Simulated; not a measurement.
# YbCu2Si2 (I4/mmm): equation of state

The task here is to estimate one member of a computed series from the others.

Computed with an electronic-structure code (DFT PBE, scalar-relativistic, plane waves, PAW, unless a step's input says otherwise).

### The system as given

It takes space group I4/mmm (No. 139, tetragonal). The conventional cell has a = 3.986 Å, b = 3.986 Å, c = 9.972 Å, α = 90.00°, β = 90.00°, γ = 90.00°. Yb (site symmetry 4/mmm) has 8 Si at 3.05 Å and 8 Cu at 3.19 Å as nearest neighbours. Around Si (site symmetry 4mm) lie 1 Si at 2.34 Å and 4 Cu at 2.39 Å and 4 Yb at 3.05 Å. Around Cu (site symmetry -4m2) lie 4 Si at 2.39 Å.

Coordinates:

```cif
data_structure
_symmetry_space_group_name_H-M 'I4/mmm'
_symmetry_Int_Tables_number 139
_cell_length_a 3.9856
_cell_length_b 3.9856
_cell_length_c 9.9716
_cell_angle_alpha 90.000
_cell_angle_beta 90.000
_cell_angle_gamma 90.000
_cell_volume 158.40
loop_
_atom_site_label
_atom_site_type_symbol
_atom_site_symmetry_multiplicity
_atom_site_Wyckoff_symbol
_atom_site_fract_x
_atom_site_fract_y
_atom_site_fract_z
_atom_site_occupancy
Yb1 Yb 2 a 0.00000 0.00000 0.00000 1
Si1 Si 4 e 0.50000 0.50000 0.11749 1
Cu1 Cu 4 d 0.00000 0.50000 0.25000 1
```

This cell comes from an earlier session at PBE: 15.840 Å³/atom at 0.02 GPa, on a 14×14×14 mesh.

Volume factors to run: 0.980, 1.020, 0.960, 1.040.

Set-up of the first run:

input.yaml reads:

```yaml
crystal:
  lattice:
    - [-1.9794334866, 1.9794334866, 4.9523132421]
    - [1.9794334866, -1.9794334866, 4.9523132421]
    - [1.9794334866, 1.9794334866, -4.9523132421]
  atoms:
    - { symbol: Yb, position: [0.0, 0.0, 0.0] }
    - { symbol: Si, position: [0.6174888591, 0.6174888591, 0.0] }
    - { symbol: Si, position: [0.3825111409, 0.3825111409, 0.0] }
    - { symbol: Cu, position: [0.75, 0.25, 0.5] }
    - { symbol: Cu, position: [0.25, 0.75, 0.5] }
basis:
  ecutwfc: 420
  ecutrho_ratio: 4
kpoints:
  mp_grid: { grid: [14, 14, 14] }
hamiltonian:
  xc: pbe
scf:
  occupations: { method: gaussian, width: 0.05 }
output:
  forces: true
  stress: true
  eigenvalues: true
relax:
  f_tol: 0.01
  max_steps: 40
  cell: { stress_tol: 0.1, fix: [volume] }
```

On the command line:

```sh
$ dft run input.yaml --threads 2 --pin off --max-ram 5120MiB --backend cpu --events-out ev --progress --plain --runs-dir out
```

Among the steps run: Volume × 0.980; Scaling the volume by 1.020; At 0.960 of the relaxed volume; At 1.040 of the relaxed volume.

One of the session's tables, all rows but one given; the rest of the session is left out.

It belongs to the step «Energy and pressure against volume». 

```
volume (Å³/atom)  energy (meV/atom)  pressure (GPa)
          15.206               8.65            4.52
          15.523               2.10            2.15
          15.840               0.00            0.02
          16.157                  ?               ?
          16.474               7.36           -3.60
```

**Question.** Estimate the row for volume (Å³/atom) = 16.157.

Worked estimate for «energy (meV/atom)». A straight line through the neighbours (15.840, 0.00) and (16.474, 7.36) gives 0.00 + (7.36 − 0.00) × (16.157 − 15.840) / (16.474 − 15.840) = 3.68; a parabola fitted to 3 rows on both sides gives 1.75.

As computed: energy (meV/atom): 1.90; pressure (GPa): -1.90. In «energy (meV/atom)» the line misses by +1.78 and the parabola by -0.15.

Wall time of the runs with 5 atoms in the input, where recorded: PBE fixed-volume relaxation (4 runs), 2.8 to 4.2 min each; PBE single point, 4.1 min. They ran on 2 threads of Arm Neoverse N1. The times give a sense of scale, and aren't a controlled comparison. The hosts were shared, and the program was a development build.
